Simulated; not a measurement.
PbCN₂, a database entry at a rescaled volume

```
CELL_PARAMETERS angstrom
5.51385 0.00000 0.00000
0.00000 11.64930 0.00000
0.00000 0.00000 3.83974
ATOMIC_POSITIONS crystal
N 0.43000 0.14400 0.47500
N 0.57000 0.85600 0.97500
N 0.07000 0.64400 0.97500
N 0.93000 0.35600 0.47500
C 0.62000 0.10200 0.46000
C 0.38000 0.89800 0.96000
C 0.88000 0.60200 0.96000
C 0.12000 0.39800 0.46000
Pb 0.10710 0.13590 0.00000
Pb 0.89290 0.86410 0.50000
Pb 0.39290 0.63590 0.50000
Pb 0.60710 0.36410 0.00000
N 0.82600 0.05900 0.45000
N 0.17400 0.94100 0.95000
N 0.67400 0.55900 0.95000
N 0.32600 0.44100 0.45000
```

The numbers come from plane-wave PAW DFT: r2SCAN, no spin polarisation, 500 eV, 5×3×7 Γ-centred k points, gaussian occupations (width 0.0221 eV). Nothing was relaxed.

**Question.** Which orbitals make up the band edges?

**Answer.** Within 0.7 eV of the edges, the states project mainly on N p (75 %) and Pb s (13 %) below the gap and on Pb p (69 %) above it.

**Question.** Where is the largest force?

**Answer.** The largest is on N1 (and as large on other atoms): 5.08 eV/Å, components (-4.60, 2.16, 0.09). It makes 178° with the line to a nearest neighbour, C5 at 1.16 Å, pointing away from it.

**Question.** What is the band gap?

**Answer.** The gap on the k mesh is 2.18 eV; the mesh may miss the band edges, so the true gap of this level can be smaller.

**Question.** What is the formation energy?

**Answer.** 0.10 eV an atom against the elements' usual phases (free molecules for gases, crystals otherwise, with no correction for O₂ or N₂), so at this geometry it isn't bound against them. Relaxing would lower it.

**Question.** Is the cell too large or too small?

**Answer.** The pressure is 7.7 GPa (compression positive), so with the atoms held at these fractions the cell would first expand; the forces are large, so a full relaxation may end otherwise. The principal stresses 1.3, 5.5, 16.3 GPa differ, so its shape would change too.

Origin: a database entry at a rescaled volume. Caveats: an odd or shifted mesh can miss the band edges, so this level's true gap may be smaller; no spin-orbit coupling, which can shift this gap by tenths of an eV; forces this large suggest misplaced atoms in the database entry; atoms or cell far from equilibrium.

The run behind this (16 atoms in its input) needed 3.4 min on one thread (processor not recorded). The program was a development build.
